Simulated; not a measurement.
A frame of LiC₆ from dynamics at 3020 K, with the forces (eV/Å) computed on a k mesh in the last three columns. Theory: DFT PBE, scalar-relativistic, plane waves, PAW.

Settings: cutoff 420 eV, Γ-centred mesh 4×4×4 on the computed 21-atom cell, Fermi–Dirac smearing of 0.26 eV; no spin polarisation.

```xyz
21
Lattice="5.838 0.101 -0.115 0.101 5.823 0.264 -0.115 0.264 6.014" Properties=species:S:1:pos:R:3:forces:R:3 pbc="T T T"
Li    2.504    5.073    2.283    0.100   -0.310   -0.150
Li    5.772    0.494    1.393    0.320   -1.030   -0.240
Li    1.282    0.786    5.599    0.010   -0.410   -0.500
C     0.092    2.012    2.656   -2.750    2.370    0.220
C     0.786    5.639    3.755   -1.280   -3.980   -0.440
C     0.631    3.389    2.399    0.850   -0.350    1.930
C     4.440    5.414    5.739   -1.030    7.650   -2.900
C     3.024    1.433    2.329    4.030   -0.570   -0.260
C     4.175    4.281    6.031    0.800   -5.420    2.480
C     4.391    2.828    0.592   -2.090   -4.760    0.700
C     0.456    1.067    3.696   -1.310   -0.240   -2.490
C     0.902    4.148    3.670    1.410    4.000   -1.370
C     1.123    3.693    1.144    0.620    0.730   -1.580
C     4.603    2.093    1.868    0.460    1.350    1.950
C     2.611    2.426    4.629   -0.810    1.940    1.650
C     3.662    0.764    5.046    0.810   -0.980   -0.390
C     3.315    1.945    5.984   -1.380    0.910   -2.430
C     2.796    1.242    3.845    3.420    2.100    0.380
C     1.894    3.734    4.659   -0.780   -3.850   -0.390
C     1.390    3.844    5.940   -0.500    1.190    3.180
C     2.514    1.187    1.099   -0.910   -0.310    0.640
```

Static pressure -1.4 GPa (no kinetic part), no gap on the mesh.

Counting as bonded all pairs within 1.2 times the summed covalent radii:

```csv
atom → neighbour,mean count,mean length (Å),spread (Å)
C → C,2.67,1.46,0.12
C → Li,0.89,2.24,0.14
Li → C,5.33,2.24,0.14
Li → Li,2.00,2.71,0.21
```

Angles between all pairs of such bonds at an atom (mean ± spread): 108 ± 29° at C, 87 ± 36° at Li.

Cost: 1 run of about 0.44 core-minutes, on AMD EPYC 9R45 (Zen 5) (shared hosts).